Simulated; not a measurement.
In, DFT, r2SCAN, all-electron PAW with datasets made for the crystal, scalar-relativistic, run on 1 thread of Arm Neoverse V1 on a shared host.

Structure from Materials Project entry mp-1055994 (possibly hypothetical), not relaxed further. The listed cell was then made from it by scaling, straining or moving an atom.

Command: `dft run input.yaml --threads 1 --pin off --max-ram 2048MiB --backend cpu --events-out ev --progress --plain --runs-dir out`

```yaml
crystal:
  lattice:
    - [-1.5967490426, 1.5967490426, 2.4424424774]
    - [1.5967490426, -1.5967490426, 2.4424424774]
    - [1.5967490426, 1.5967490426, -2.4424424774]
  atoms:
    - { symbol: In, position: [0.0, 0.0, 0.0] }
kpoints:
  mp_grid: { grid: [14, 14, 14] }
scf:
  occupations: { method: fermi_dirac, width: 0.03 }
hamiltonian:
  xc: r2scan
  pseudopotentials: { kind: all_electron, datasets: crystal }
output:
  forces: true
  stress: true
  eigenvalues: true
  efg: { contact_densities: true }
```

**Question.** How large is the problem that the program sets up?

**Answer.** 244 irreducible k-points, 255 plane waves at Γ, 11 bands.

**Question.** Estimate the wall time and the peak memory.

**Answer.** 21 s of wall time for 8 SCF iterations, with a peak of 0.49 GiB. Times on shared machines scatter by tens of per cent.

**Question.** And the same cell and mesh by LAPW (all electrons), asked for forces, stress, eigenvalues, on the same hardware?

**Answer.** 20 s, peak memory 0.41 GiB.

**Question.** And the same cell and mesh by PAW (frozen-core files), asked for forces, stress, eigenvalues, efg, write_density, write_potential, elf, on the same hardware?

**Answer.** 12 s, peak memory 0.43 GiB.
